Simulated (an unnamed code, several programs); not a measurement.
A 4-atom cell of SrAlGeH (P3m1) from a materials database, relaxed with PBE in the unnamed code (plane waves, PAW): space group P3m1 (No. 156), trigonal; conventional cell a = 4.270 Å, c = 4.973 Å, 19.63 Å³ an atom. Sr has 3 H at 2.52 Å and 6 Ge at 3.30–3.72 Å; Al has 1 H at 1.75 Å and 3 Ge at 2.52 Å; Ge has 3 Al at 2.52 Å and 6 Sr at 3.30–3.72 Å; H has 1 Al at 1.75 Å and 3 Sr at 2.52 Å. The cell was then scaled with its shape and fractional coordinates held, which makes it stiffer than a relaxed compression. (Simulation; spin polarisation is off.)

```
V (Å³/atom)  E (meV/atom)
     18.456         13.46
     19.045          3.18
     19.634          0.00
     20.812         10.97
```

**Question.** Pass a cubic E = c₀ + c₁u + c₂u² + c₃u³, with u = V − 19.487 Å³, through these points.

**Answer.** c₀ = 0.18, c₁ = -2.574, c₂ = 9.159, c₃ = -0.8095 (meV and Å³).

**Question.** Where is the minimum, and what bulk modulus follows?

**Answer.** dE/du = 0 at u = +0.143, so V₀ = 19.63 Å³. B = V₀ d²E/dV² = 19.63 × (2c₂ + 6c₃u) = 19.63 × 17.623 = 346 meV/Å³, and 1 meV/Å³ is 0.16022 GPa: 55 GPa. A third-order Birch-Murnaghan fit to all five points gives 19.63 Å³ and 55 GPa.

**Question.** Predict the energy and the pressure at the withheld volume, 20.223 Å³.

**Answer.** With u = +0.736: E ≈ 2.92 meV and P = −dE/dV ≈ -1.54 GPa. The run gives 2.89 meV and, from its stress, -1.53 GPa.

Time and hardware: 5 of the runs behind this (PBE single point; inputs of 4 atoms) took 2.3 to 2.5 s of wall time each (median 2.4 s), on 2 threads of Arm Neoverse V1. Launch command: `dft run input.yaml --threads 2 --pin off --max-ram 2764MiB --backend cpu --events-out ev --progress --plain --runs-dir out`. The hosts were shared with other jobs. The unnamed code was a development build.
